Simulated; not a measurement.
# All-electron card of RbO2

```
Rb O
1.0
    -2.12600    2.12600    3.52200
     2.12600   -2.12600    3.52200
     2.12600    2.12600   -3.52200
Rb O
1 2
Direct
  0.00000 0.00000 0.00000
  0.40500 0.40500 0.00000
  0.59500 0.59500 0.00000
```

Atom numbers follow the list: Rb1, O2, O3.

The cell is COD entry 1538157, as deposited and not checked against the literature; nothing was relaxed. It is an old determination, and later ones may differ.

Levels of theory: DFT, PBE, all-electron LAPW, scalar-relativistic; DFT, PBE, PAW with the program's default frozen-core files, scalar-relativistic.

For LAPW: a Γ-centred 8×8×8 k mesh, Fermi–Dirac smearing of 0.01 eV, basis error target 0.5 meV/atom, no spin polarisation. PAW takes a cutoff of 420 eV at this cell. The runs share mesh, smearing and spin set-up. Values come from LAPW unless marked.

```
Pressure at this cell                                                                                                  : -0.48 GPa
Band gap                                                                                                               : none: with an odd electron count and no spin polarisation the bands can't all be full, a metal in this set-up (spin order or a larger cell could open a gap)
Stress xx, yy, zz (compression positive)                                                                               : -0.67, -0.67, -0.10 GPa
Largest force                                                                                                          : 0.219 eV/Å on O2
Density of states at the Fermi level (0.2 eV bin)                                                                      : 8.84 states/eV per cell
Löwdin charges (with 0.13 e of the cell spilling out of the atomic basis, so their sizes and signs hang on that basis) : Rb1 0.86, O2 -0.36 e
Bader charges (from the PAW run)                                                                                       : Rb1 +0.88, O2 -0.44 e
Volume per atom                                                                                                        : 21.23 Å³
```

Run times: of two timed runs behind this (inputs of 3 atoms), the shorter took 29 s of wall time and the longer 4.1 min, on one thread (processor not recorded). Launch command: `dft run input.yaml --threads 1 --pin off --max-ram 3072MiB --backend cpu --events-out ev --progress --plain --runs-dir out`. The program was a development build.
